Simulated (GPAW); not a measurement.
A run of GPAW 26.7.0 is set up as follows.

The input run.py:

```python
from ase.filters import FrechetCellFilter
from ase.io import read, write
from ase.optimize import FIRE
from ase.units import GPa
from gpaw import GPAW, PW

atoms = read('CdS.xyz')

calc = GPAW(mode=PW(600),
            xc='MGGA_X_RSCAN+MGGA_C_RSCAN',
            kpts={'size': (5, 5, 3), 'gamma': True},
            occupations={'name': 'fermi-dirac', 'width': 0.05},
            nbands=31,
            convergence={'density': 1e-06, 'energy': 1e-06, 'eigenstates': 1e-10},
            maxiter=150,
            txt='gpaw.txt')
atoms.calc = calc
opt = FIRE(FrechetCellFilter(atoms, scalar_pressure=20 * GPa), trajectory='relax.traj', logfile='-')
done = opt.run(fmax=0.05, steps=40)
calc.write('gs.gpw')
write('result.traj', atoms)
print('Converged:', done)
print('Cell:', atoms.cell.cellpar().round(4))
print('Volume:', round(atoms.get_volume(), 4))
print(atoms.get_scaled_positions().round(5))
```

CdS.xyz

```xyz
4
Lattice="4.1500000000 0.0000000000 0.0000000000 -2.0750000000 3.5940054257 0.0000000000 0.0000000000 0.0000000000 6.7370000000" Properties=species:S:1:pos:R:3 pbc="T T T"
Cd     2.0750000002      1.1980018084      3.3685000000
Cd    -0.0000000002      2.3960036173      0.0000000000
S      2.0750000002      1.1980018084      5.8948750000
S     -0.0000000002      2.3960036173      2.5263750000
```

Potentials or basis: GPAW PAW data sets (gpaw-data 1.2.1), pw.

The run is started by

```sh
$ OMP_NUM_THREADS=1 python run.py
```

Problem. Predict the relaxed volume.

Solution. 20.58 Å³/atom.

Problem. Predict the band gap on the k mesh.

Solution. 2.04 eV, direct.

Final structure:
```
Cd S
1.0
     3.87797    0.00000    0.00000
    -1.93899    3.35842    0.00000
     0.00000    0.00000    6.31970
Cd S
2 2
Cartesian
  1.9390 1.1195 3.1578
  0.0000 2.2389 -0.0021
  1.9390 1.1195 5.5318
  0.0000 2.2389 2.3719
```

Caveat: the real-space grid changes only in steps as the cell moves; the volume moved by over 15 % at a fixed basis, so the end points are rough; the PAW data sets were made with another functional, which shifts forces and pressure a little.

The rSCAN cell relaxation behind this (4 atoms in its input) needed 25 min of wall time on one thread of Intel Xeon Platinum 8488C (Sapphire Rapids). The host was shared with other jobs.
